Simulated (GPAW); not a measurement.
Se:

```xyz
3
Lattice="4.3662 0.0000 0.0000 -2.1831 3.7812 0.0000 0.0000 0.0000 4.9536" Properties=species:S:1:pos:R:3 pbc="T T T"
Se    1.6910    2.9289    0.0000
Se   -0.4921    0.8523    3.3024
Se    0.9841    0.0000    1.6512
```

| Quantity | Value |
| --- | --- |
| Program | GPAW 26.7.0 |
| Task | relaxation of cell and atoms |
| Functional | PBE |
| Dispersion | D4 |
| Potentials or basis | GPAW PAW data sets (gpaw-data 1.2.1) |
| Cutoff | 600 eV |
| Basis | pw |
| k mesh | 7 × 7 × 6 |
| Occupations | fermi-dirac, width 0.05 eV |
| Spin | no spin polarisation |

At the start: pressure 0.6 GPa; volume 27.26 Å³/atom.

Where does the relaxation end?

Over 14 steps the energy falls by 28.0 meV/atom and the volume is 24.30 Å³/atom (-10.9 %); space group P3_121 (No. 152, to 0.05 Å).

The path:
```
step  energy change (eV)  largest force (eV/Å)  pressure (GPa)  volume (Å³)
   1              0.0000                0.4378            0.65        81.78
   2             -0.0084                0.3169            0.14        81.91
   3             -0.0197                0.0391           -1.02        82.04
   4             -0.0223                0.0154           -1.23        81.84
   5             -0.0344                0.1673           -1.75        80.39
   6             -0.0532                0.2737           -1.86        77.31
   7             -0.0676                0.2727           -0.94        73.14
   8             -0.0724                0.2092           -0.54        72.97
   9             -0.0783                0.0077            0.46        73.22
  10             -0.0789                0.0193            0.43        72.81
  11             -0.0801                0.0369            0.36        72.58
  12             -0.0826                0.0526            0.12        72.36
  13             -0.0837                0.0338           -0.01        72.60
  14             -0.0840                0.0063           -0.02        72.89
```

Final structure:
```xyz
3
Lattice="4.0473 0.0000 0.0000 -2.0236 3.5051 0.0000 0.0000 0.0000 5.1381" Properties=species:S:1:pos:R:3 pbc="T T T"
Se    1.5199    2.6325    0.0000
Se   -0.5038    0.8726    3.4254
Se    1.0076    0.0000    1.7127
```

Caveat: the real-space grid changes only in steps as the cell moves; the volume moved by -11 % from the deposited cell, more than functionals usually miss.

Time and hardware: the PBE+D4 cell relaxation behind this (3 atoms in its input) took 11 min (wall time) on one thread of Arm Neoverse V2. The host was shared, so the time is rough.
